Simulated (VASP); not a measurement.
The system is BaSn2.

```
Ba Sn
1.0
     4.65200    0.00000    0.00000
    -2.32600    4.02875    0.00000
     0.00000    0.00000    5.54600
Ba Sn
1 2
Direct
  0.00000 0.00000 0.50000
  0.66667 0.33333 0.89694
  0.33333 0.66667 0.10306
```

```yaml
Program: VASP 6.6.1
Task: relaxation of cell and atoms
Functional: RPBE
Potentials_or_basis: VASP PAW PBE potentials, release 64 (Ba_sv, Sn_d)
Cutoff: 600 eV
k_mesh: 9 × 9 × 7
Occupations: methfessel-paxton, width 0.1 eV
Spin: no spin polarisation
```

At the start: pressure 3.7 GPa; volume 34.65 Å³/atom.

Task: How do energy, volume and symmetry change on relaxing?

Result: Over 7 steps the energy falls by 37.8 meV/atom and the volume is 38.17 Å³/atom (+10.2 %); space group P-3m1 (No. 164, to 0.05 Å).

The path:
| step | energy change (eV) | largest force (eV/Å) | pressure (GPa) | volume (Å³) |
| --- | --- | --- | --- | --- |
| 1 | 0.0000 | 0.0997 | 3.68 | 103.94 |
| 2 | -0.1100 | 0.0491 | -0.49 | 116.39 |
| 3 | -0.1131 | 0.0249 | 0.02 | 114.41 |
| 4 | -0.1131 | 0.0279 | -0.04 | 114.63 |
| 5 | -0.1132 | 0.0165 | 0.01 | 114.48 |
| 6 | -0.1132 | 0.0084 | 0.05 | 114.37 |
| 7 | -0.1133 | 0.0025 | 0.02 | 114.52 |

Final structure:
```
Ba Sn
1.0
     4.81280    0.00000    0.00000
    -2.40640    4.16801    0.00000
     0.00000    0.00000    5.70882
Ba Sn
1 2
Direct
  0.00000 0.00000 0.50000
  0.66667 0.33333 0.89679
  0.33333 0.66667 0.10321
```

Caveat: the PAW data sets were made with another functional, which shifts forces and pressure a little; the volume moved by +10 % from the deposited cell, more than functionals usually miss.

The RPBE cell relaxation behind this (3 atoms in its input) needed 13 min on one MPI rank of Intel Xeon Platinum 8559C (Emerald Rapids). Launch command: `mpirun -np 1 vasp_std > vasp.out`. The host was shared with other jobs.
